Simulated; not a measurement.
# InSe (P-6m2): relaxation of cell and atoms with RPBE

Aim: the relaxation of cell and atoms of InSe with RPBE.

Everything below comes from runs of the program. Logs are shortened: lines on timing, memory, paths and dates and some standing lists are left out, and cuts for length are marked.

**1. The crystal as given**

Symmetry: P-6m2, No. 187, hexagonal system. The conventional cell has a = 4.047 Å, b = 4.047 Å, c = 18.052 Å, α = 90.00°, β = 90.00°, γ = 120.00°. Around In (site symmetry 3m) lie 3 Se at 2.65 Å and 1 In at 2.79 Å. In (site symmetry 3m) has 3 Se at 2.65 Å and 1 In at 2.79 Å as nearest neighbours. Around Se (site symmetry 3m) lie 3 In at 2.65 Å. Around Se (site symmetry 3m) lie 3 In at 2.65 Å.

Measurements of this composition are mostly on another form, of space group No. 160.

**2. Relaxation of cell and atoms, RPBE**

Input file input.yaml:

```yaml
crystal:
  lattice:
    - [4.0473293151, 0.0, 0.0]
    - [-2.0236646576, 3.5050900044, 0.0]
    - [0.0, 0.0, 18.05206491]
  atoms:
    - { symbol: In, position: [0.3333333333, 0.6666666667, 0.07739049] }
    - { symbol: In, position: [0.3333333333, 0.6666666667, 0.92260951] }
    - { symbol: In, position: [0.0, 0.0, 0.42260632] }
    - { symbol: In, position: [0.0, 0.0, 0.57739368] }
    - { symbol: Se, position: [0.3333333333, 0.6666666667, 0.35298428] }
    - { symbol: Se, position: [0.3333333333, 0.6666666667, 0.64701572] }
    - { symbol: Se, position: [0.6666666667, 0.3333333333, 0.14699993] }
    - { symbol: Se, position: [0.6666666667, 0.3333333333, 0.85300007] }
hamiltonian:
  xc: rpbe
  pseudopotentials: { kind: paw }
kpoints:
  mp_grid: { grid: [8, 8, 2] }
scf:
  occupations: { method: fermi_dirac, width: 0.05 }
output:
  forces: true
  stress: true
  eigenvalues: true
relax:
  f_tol: 0.01
  max_steps: 40
  cell: { stress_tol: 0.05 }
```

Potentials or basis: built-in PAW.

Started as:

```sh
dft run input.yaml --threads 4 --pin off --max-ram 11264MiB --backend cpu --events-out ev --progress --plain --runs-dir out
```

Standard output:

```text
Warning: RAYON_NUM_THREADS=4 ignored (pool sized by the plan → 4); use --threads N
Engine: dft, aarch64-unknown-linux-gnu
Pseudopotentials: kind: paw
Pseudopotential: In, paw, valence charge 13, recommended cutoff 420 eV (normal), In.paw
Pseudopotential: Se, paw, valence charge 16, recommended cutoff 420 eV (normal), Se.paw
Functional definition: RPBE
  parameter kappa = 0.804
  parameter beta = 0.06672455060314922
  exchange = rpbe_x(kappa = kappa, mu = beta*pi^2/3)
  correlation = pbe_c(beta = beta)
Crystal: 8 atoms, lattice volume = 256.091 Å³
Basis set: ecut = 420 eV, 4981 PW (Γ), exchange–correlation on 60×60×250 points (8 copies of the dense FFT grid, shifted against one another)
Bands: 70, of which v1, the nominal top of the filled ones, is band 58 counted from 1 (57 counted from 0)
Symmetry: 12 space group operations
Space group: P-6m2 (ITA 187), of the structure as read, at distance tolerance 6.4e-5 Å
k-points: 20 of 128 (time reversal used)
Non-local potential: In, projectors of the file, l = 0: 2, l = 1: 2, l = 2: 2, l = 3: 2
Non-local potential: Se, projectors of the file, l = 0: 2, l = 1: 2, l = 2: 3, l = 3: 1
PAW form: soft (Blöchl's): semilocal exchange-correlation on the pseudo side does not see the compensation charge
PAW frozen core: In, regenerated for the run's functional, and the local potential with it (the file was generated under x = pbe(κ = 0.804, μ = 0.2195149727645171), c = pbe(β = 0.06672455060314922))
PAW frozen core: Se, regenerated for the run's functional, and the local potential with it (the file was generated under x = pbe(κ = 0.804, μ = 0.2195149727645171), c = pbe(β = 0.06672455060314922))
PAW one-centre angular grid: In, 590 points (default); XC on 64 Gauss nodes
PAW one-centre angular grid: Se, 590 points (default); XC on 64 Gauss nodes
Initial density: superposition of atomic densities (neutral atoms: chi_scale 0, normalization atom), corrected by the library's trained network
Initial wavefunctions: pseudopotential atomic-orbital guess
Functional: x = rpbe, c = pbe(β = 0.06672455060314922)
SCF iter   1: F=—  HF=-44329.907106 eV  |F-HF|=—  |Δ(HF+E_count)|=         —  Δρ=2.54e-3  dr2=1.01e-2  ethr=1.77e-3  ⟨swp⟩=6.0  Hψ=5378  notcnv=0  defer=3
preconditioner: auto → Resta (q_TF=auto, 2.391 Å⁻¹)  ε∞=3.1  [insulator: Δε(μ)=0.861 eV  Ē_g=14.012 eV  σ=0.050 eV  W_gap=1.00  n_scr=66 (ndim 8)  ℏωp=20.2 eV  f_vac=0.164  D(μ)=0.00/eV (n_scr^D=0)  ε∞_Penn≈3.1]
SCF iter   2: F=—  HF=-44329.903424 eV  |F-HF|=—  |Δ(HF+E_count)|=   3.68e-3  Δρ=1.01e-3  dr2=1.82e-3  ethr=8.67e-6  ⟨swp⟩=2.0  Hψ=2398  notcnv=0  defer=39
SCF iter   3: F=—  HF=-44329.904248 eV  |F-HF|=—  |Δ(HF+E_count)|=   8.24e-4  Δρ=3.86e-4  dr2=3.43e-4  ethr=1.57e-6  ⟨swp⟩=2.0  Hψ=1560  notcnv=0  defer=39
SCF iter   4: F=—  HF=-44329.904552 eV  |F-HF|=—  |Δ(HF+E_count)|=   3.04e-4  Δρ=9.39e-5  dr2=4.75e-5  ethr=2.95e-7  ⟨swp⟩=2.0  Hψ=1641  notcnv=0  defer=39
SCF iter   5: F=—  HF=-44329.904568 eV  |F-HF|=—  |Δ(HF+E_count)|=   1.62e-5  Δρ=3.79e-5  dr2=7.46e-6  ethr=4.10e-8  ⟨swp⟩=3.0  Hψ=2208  notcnv=0  defer=39
SCF iter   6: F=—  HF=-44329.904585 eV  |F-HF|=—  |Δ(HF+E_count)|=   1.68e-5  Δρ=9.93e-6  dr2=5.01e-7  ethr=6.43e-9  ⟨swp⟩=2.0  Hψ=2440  notcnv=0  defer=39
SCF iter   7: F=-44329.904586 eV  HF=-44329.904586 eV  |F-HF|=1.89e-7  |Δ(HF+E_count)|=   1.08e-6  Δρ=3.92e-6  dr2=4.88e-8  ethr=8.62e-11  ⟨swp⟩=10.4  Hψ=6773  notcnv=0
SCF 1 converged in 7 iterations: F = -44329.904586 eV  dr2 = 4.88e-8
[... 171 lines left out ...]
SCF iter   9: F=—  HF=-44330.126105 eV  |F-HF|=—  |Δ(HF+E_count)|=   4.38e-9  Δρ=3.16e-7  dr2=1.11e-9  ethr=7.82e-12  ⟨swp⟩=2.9  Hψ=1792  notcnv=0
SCF iter  10: F=-44330.126105 eV  HF=-44330.126105 eV  |F-HF|=2.91e-11  |Δ(HF+E_count)|=  6.69e-10  Δρ=1.10e-7  dr2=7.62e-11  ethr=1.00e-12  ⟨swp⟩=3.5  Hψ=5851  notcnv=0
SCF 13 converged in 10 iterations: F = -44330.126105 eV  dr2 = 7.62e-11
relax step  13: F+E_penalty+E_count = -44330.12610533 eV  Δ(F+E_penalty+E_count) = -1.514e-3 eV  max|allowed force component| = 1.197e-3 eV/Å  Δτ_max = 0.0000 Å  P = +0.000 GPa  Ω = 313.014 Å³  stress off target by 3.73e-4 GPa  SCF on the basis re-selected at this cell (its energy is not comparable with the rows above)  (10 SCF iters)
basis re-selected at this cell: Δ(F+E_penalty+E_count) = -1.514e-3 eV, ΔP = -0.002 GPa vs the last step (what re-selecting the basis moved, of the pressure what is left beyond the Pulay correction that the steps carried, after the strain that the cell walked since its last selection, with what the two solves' SCF thresholds leave and, on support functions, any second-order correction that the steps lacked; it is no measure of the basis error at this ecutwfc). This SCF's stress stands 3.73e-4 GPa from its target on what of the cell is left free (relax.cell.stress_tol is 5.00e-2 GPa) and its largest allowed force component is 1.20e-3 eV/Å (relax.f_tol is 1.00e-2 eV/Å): within both
SCF converged after 10 iterations
Free energy (F): -44330.126105 eV
Harris-Foulkes:  -44330.126105 eV  (|F-HF|=2.91e-11)
Internal energy: -44330.126104 eV  (E = F + TS)
E sigma→0 (E₀):  -44330.126104 eV
Entropy (-TS):   -0.000002 eV (-0.000 meV/atom)
Fermi energy:    4.282478 eV
--- Per-component energies (eV) ---
  E_band       = -2164.282220
  E_kinetic    = 1437.202101
  E_local      = -20615.951289  (includes V_loc(G=0)·N_el)
  E_nonlocal   = -921.549906
  E_hartree    = 9524.657123
  E_xc         = -1276.625099
  E_vxc        = -781.793962  (∫ρ·V_xc dr)
  E_paw        = -24320.713994  (= ΣΔE_a)
  E_vpaw       = -331.501343  (= ΣTr[D̂ρ^β])
  E_aug_tail   = -0.002271  (compensation charges beyond the density's cutoff)
  E_ewald      = -8156.313798
  E_core_change = -0.828972  (= ΣΔE_core)
  E_smearing   = -0.000002  (= −TS)
  E_closure    = 0.000000  (closes the sum)
  Σ components = -44330.126105   (vs F -44330.126105, Δ=0.00e0)
--- Forces (eV/Å), atoms counted from 1 ---
  atom   1  In    -0.00000000    -0.00000000    -0.00119664
  atom   2  In    -0.00000000    -0.00000000     0.00119664
  atom   3  In    -0.00000000    -0.00000000     0.00113536
  atom   4  In    -0.00000000    -0.00000000    -0.00113536
  atom   5  Se    -0.00000000     0.00000000    -0.00097536
  atom   6  Se    -0.00000000     0.00000000     0.00097536
  atom   7  Se     0.00000000     0.00000000     0.00104602
  atom   8  Se     0.00000000     0.00000000    -0.00104602
  max |Σ_I F_I| component: 3.24e-17 eV/Å
--- Stress (GPa, compression-positive) ---
        0.000304      -0.000000       0.000000
       -0.000000       0.000304       0.000000
        0.000000       0.000000      -0.000373
  P = ⅓ Tr σ = 0.0001 GPa (0.001 kbar)
--- Band table (eV; the first three rows and the last of 20) ---
  k-point 0: bands = ["-43.0915", "-43.0915", "-43.0915", "-43.0915", "-43.0904", "-43.0904", "-43.0904", "-43.0904", "-43.0534", "-43.0534", "-43.0534", "-43.0534", "-43.0523", "-43.0523", "-43.0523", "-43.0523", "-43.0400", "-43.0400", "-43.0389", "-43.0389", "-10.5046", "-10.5036", "-10.3513", "-10.3513", "-10.3503", "-10.3503", "-10.2857", "-10.2857", "-10.2847", "-10.2847", "-10.2783", "-10.2783", "-10.2773", "-10.2773", "-10.1297", "-10.1297", "-10.1287", "-10.1287", "-10.0847", "-10.0836", "-8.7545", "-8.7496", "-8.6540", "-8.6488", "-1.5315", "-1.5136", "0.6129", "0.6850", "2.9012", "2.9012", "2.9044", "2.9044", "2.9699", "2.9699", "2.9732", "2.9732", "3.4233", "3.6677", "4.7538", "5.0057", "6.1160", "6.1465", "8.3327", "8.3327", "8.3358", "8.3358", "9.4295", "9.5116", "9.5590", "9.5590"]
  k-point 1: bands = ["-43.0915", "-43.0915", "-43.0915", "-43.0915", "-43.0904", "-43.0904", "-43.0904", "-43.0904", "-43.0534", "-43.0534", "-43.0534", "-43.0534", "-43.0523", "-43.0523", "-43.0523", "-43.0523", "-43.0400", "-43.0400", "-43.0389", "-43.0389", "-10.5046", "-10.5036", "-10.3513", "-10.3513", "-10.3503", "-10.3503", "-10.2857", "-10.2857", "-10.2847", "-10.2847", "-10.2783", "-10.2783", "-10.2772", "-10.2772", "-10.1297", "-10.1297", "-10.1287", "-10.1287", "-10.0847", "-10.0836", "-8.7526", "-8.7516", "-8.6518", "-8.6508", "-1.5232", "-1.5221", "0.6479", "0.6490", "2.9023", "2.9023", "2.9032", "2.9032", "2.9711", "2.9711", "2.9721", "2.9721", "3.5358", "3.5371", "4.8875", "4.8890", "6.1316", "6.1330", "8.3338", "8.3338", "8.3347", "8.3347", "9.4582", "9.4582", "9.5614", "9.5614"]
  k-point 2: bands = ["-43.0915", "-43.0915", "-43.0915", "-43.0915", "-43.0904", "-43.0904", "-43.0904", "-43.0904", "-43.0534", "-43.0534", "-43.0534", "-43.0534", "-43.0523", "-43.0523", "-43.0523", "-43.0523", "-43.0399", "-43.0399", "-43.0389", "-43.0389", "-10.5039", "-10.5028", "-10.3842", "-10.3832", "-10.3494", "-10.3484", "-10.3226", "-10.3216", "-10.2811", "-10.2800", "-10.2777", "-10.2766", "-10.2727", "-10.2717", "-10.1493", "-10.1483", "-10.1307", "-10.1297", "-10.0568", "-10.0557", "-8.6332", "-8.6285", "-8.5383", "-8.5334", "-1.4818", "-1.4673", "0.5257", "0.5692", "2.2068", "2.2402", "2.3373", "2.4062", "2.7389", "2.7432", "2.8257", "2.8302", "3.5205", "3.6944", "5.4054", "5.5802", "6.7223", "6.7579", "7.7007", "7.7819", "8.4737", "8.4774", "8.8991", "9.0668", "9.6696", "9.7745"]
  k-point 19: bands = ["-43.0914", "-43.0914", "-43.0914", "-43.0914", "-43.0904", "-43.0904", "-43.0903", "-43.0903", "-43.0534", "-43.0534", "-43.0534", "-43.0534", "-43.0523", "-43.0523", "-43.0523", "-43.0523", "-43.0399", "-43.0399", "-43.0388", "-43.0388", "-10.5742", "-10.5732", "-10.4937", "-10.4927", "-10.4560", "-10.4549", "-10.3612", "-10.3601", "-10.2810", "-10.2799", "-10.2463", "-10.2452", "-10.2399", "-10.2388", "-10.1631", "-10.1621", "-10.1485", "-10.1475", "-9.9864", "-9.9854", "-7.7535", "-7.7524", "-7.7062", "-7.7051", "-1.7268", "-1.7257", "-0.9287", "-0.9276", "0.7717", "0.7725", "1.0637", "1.0646", "1.8291", "1.8302", "2.3081", "2.3095", "2.6212", "2.6229", "6.3219", "6.3257", "6.3593", "6.3636", "7.6451", "7.6461", "8.7022", "8.7083", "9.2221", "9.2222", "10.1312", "10.1365"]
--- Relaxed structure (11 steps of the walk, 11 accepted, 2 SCFs on fresh bases) ---
  F+E_penalty+E_count = -44330.12610533 eV   max|allowed force component| = 1.197e-3 eV/Å   (the final SCF, on the basis selected at the relaxed cell)
  cell:  # Å, volume = 313.0145 Å³
    - [4.150672549473436, 2.9604550514396484e-11, 0.0]
    - [-2.075336274762356, 3.5945878706199146, 0.0]
    - [0.0, 0.0, 20.979583713389882]
  atoms:
    - { symbol: In, position: [0.33333333333333326, 0.6666666666666665, 0.0682166383447993] }
    - { symbol: In, position: [0.33333333333333326, 0.6666666666666665, 0.9317833616552005] }
    - { symbol: In, position: [-1.8503717076008884e-17, -3.238150488543893e-17, 0.43178330869987086] }
    - { symbol: In, position: [-1.8503717076008884e-17, -3.238150488543893e-17, 0.5682166913001291] }
    - { symbol: Se, position: [0.33333333333333326, 0.6666666666666665, 0.3715017396520542] }
    - { symbol: Se, position: [0.33333333333333326, 0.6666666666666665, 0.6284982603479454] }
    - { symbol: Se, position: [0.6666666666666667, 0.33333333333333326, 0.12849701491893661] }
    - { symbol: Se, position: [0.6666666666666667, 0.33333333333333326, 0.8715029850810632] }
```

Run time: 4.2 min. Hardware: 4 threads of Arm Neoverse N1, shared host; peak memory 1 GiB.

What came out:

* Free energy: -44330.1261 eV
* Relaxed volume: 39.13 Å³/atom
* Relaxed cell: a = 4.151 Å, b = 4.151 Å, c = 20.980 Å, α = 90.00°, β = 90.00°, γ = 120.00°
* Space group after relaxing (to 0.05 Å): P-6m2 (No. 187)
* Energy gained by relaxing: 27.7 meV/atom
* Ionic steps: 13
* Pressure after relaxing: 0.0 GPa
* Band gap on the k mesh: 1.06 eV, indirect (least direct gap 1.09 eV)

The path:
```tsv
step	energy change (eV)	largest force (eV/Å)	volume (Å³)
1	0.0000	0.3422	256.09
2	-0.0943	0.2704	287.85
3	-0.1787	0.0560	290.19
4	-0.1976	0.0293	288.53
5	-0.2064	0.0203	293.48
6	-0.2106	0.0156	301.48
7	-0.2108	0.0005	302.29
8	-0.2194	0.0012	302.29
9	-0.2198	0.0027	303.94
10	-0.2203	0.0035	310.13
11	-0.2201	0.0027	312.11
12	-0.2200	0.0011	313.01
13	-0.2215	0.0012	313.01
```

Final structure:
```cif
data_structure
_symmetry_space_group_name_H-M 'P 1'
_symmetry_Int_Tables_number 1
_cell_length_a 4.1507
_cell_length_b 4.1507
_cell_length_c 20.9796
_cell_angle_alpha 90.000
_cell_angle_beta 90.000
_cell_angle_gamma 120.000
_cell_volume 313.01
loop_
_atom_site_label
_atom_site_type_symbol
_atom_site_fract_x
_atom_site_fract_y
_atom_site_fract_z
_atom_site_occupancy
In1 In 0.33333 0.66667 0.06822 1
In2 In 0.33333 0.66667 0.93178 1
In3 In 0.00000 0.00000 0.43178 1
In4 In 0.00000 0.00000 0.56822 1
Se1 Se 0.33333 0.66667 0.37150 1
Se2 Se 0.33333 0.66667 0.62850 1
Se3 Se 0.66667 0.33333 0.12850 1
Se4 Se 0.66667 0.33333 0.87150 1
```

Caveat: the volume moved by over 15 %; the plane-wave basis is chosen anew once the cell has moved, so the energies of steps on either side of that aren't comparable; spin-orbit coupling is left out, which moves the levels of the heavy elements; this functional lacks dispersion, which binds the layers, so the pressure and a relaxed spacing across them are unreliable, and here the layers came unbound; the PAW data sets come from PBE, with cores solved anew for the run's functional, which leaves a small shift of forces and pressure. As with any semilocal functional, this RPBE gap is likely too small.
